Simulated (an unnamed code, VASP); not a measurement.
# AlFe3: VASP beside the unnamed code

File POSCAR:

```
AlFe3
1.0
    0.0000000000      2.8901196556      2.8901196556
    2.8901196556      0.0000000000      2.8901196556
    2.8901196556      2.8901196556      0.0000000000
Al Fe
1 3
Direct
    0.0000000000      0.0000000000      0.0000000000
    0.5000000000      0.5000000000      0.5000000000
    0.2500000000      0.2500000000      0.2500000000
    0.7500000000      0.7500000000      0.7500000000
```

The input INCAR.step1:

```
PREC     = Accurate       # precision mode
ENCUT    = 520            # plane-wave cutoff, eV
ISMEAR   = 0              # smearing method
SIGMA    = 0.05           # smearing width, eV
LREAL    = F              # projectors in reciprocal space
LASPH    = T              # aspherical terms in the spheres
NELM     = 80             # most SCF steps
NBANDS   = 22             # bands
GGA      = PE             # functional
ALGO     = Normal         # electronic algorithm
EDIFF    = 1E-4           # SCF threshold, eV
LWAVE    = T              # write WAVECAR
LCHARG   = F              # write CHGCAR
```

INCAR.step2

```
PREC     = Accurate       # precision mode
ENCUT    = 520            # plane-wave cutoff, eV
EDIFF    = 1E-6           # SCF threshold, eV
ISMEAR   = 0              # smearing method
SIGMA    = 0.05           # smearing width, eV
LREAL    = F              # projectors in reciprocal space
LASPH    = T              # aspherical terms in the spheres
NELM     = 80             # most SCF steps
ALGO     = Normal         # electronic algorithm
ISIF     = 2              # what is computed and relaxed
LWAVE    = F              # write WAVECAR
LCHARG   = F              # write CHGCAR
METAGGA  = R2SCAN         # meta-GGA
LMIXTAU  = T            
NBANDS   = 22             # bands
ISTART   = 1
```

The input KPOINTS:

```
regular mesh
0
Gamma
  12 12 12
```

Input for the unnamed code:

```yaml
crystal:
  lattice:
    - [0.0, 2.8901196556, 2.8901196556]
    - [2.8901196556, 0.0, 2.8901196556]
    - [2.8901196556, 2.8901196556, 0.0]
  atoms:
    - { symbol: Al, position: [0.0, 0.0, 0.0] }
    - { symbol: Fe, position: [0.5, 0.5, 0.5] }
    - { symbol: Fe, position: [0.25, 0.25, 0.25] }
    - { symbol: Fe, position: [0.75, 0.75, 0.75] }
basis:
  ecutwfc: 500
  ecutrho_ratio: 4
kpoints:
  mp_grid: { grid: [12, 12, 12] }
hamiltonian:
  xc: r2scan
scf:
  occupations: { method: gaussian, width: 0.05 }
output:
  forces: true
  stress: true
  eigenvalues: true
```

Alike in both runs: task single point; functional r2SCAN; k mesh 12 × 12 × 12; occupations gaussian, width 0.05 eV; no spin polarisation.

|  | VASP | unnamed code |
| --- | --- | --- |
| version | VASP 6.6.1 | unnamed code |
| potentials or method | VASP PAW PBE potentials, release 64 (Al, Fe) | scalar-relativistic, plane waves, PAW |
| plane-wave cutoff (eV) | 520 | 500 |
| valence electrons in the cell | 27 | 51 |

```tsv
	VASP	unnamed code	unnamed code less VASP
gap on the k mesh at the Fermi level (eV)	none	none	-
pressure (GPa)	-21.7	-21.8	-0.17
```

A gap of «none» marks a metal or a gap that the smearing closes. The functional is the same, so the differences come from potentials, cutoffs and numerics. The two sets of potentials don't hold the same shells in valence.

Caveats: so large a pressure means that the cell lies far from this level's equilibrium, or that cutoff or potentials fall short (VASP); the potentials were made for another functional, which shifts forces and pressure (VASP). Spin polarisation is off, so any magnetic state and its effect on volume and gap are missing.

Time and hardware:

- unnamed code: 9 s of wall time on 4 threads of an Intel Xeon at 2.5 GHz (Skylake/Cascade Lake), started by `dft run input.yaml --threads 4 --pin off --max-ram 10240MiB --backend cpu --events-out ev --progress --plain --runs-dir out`.

Each run was timed once on a host shared with other jobs, which can slow it. A time includes anything else that the run computed. The unnamed code was a development build. These times show the scale of the cost.
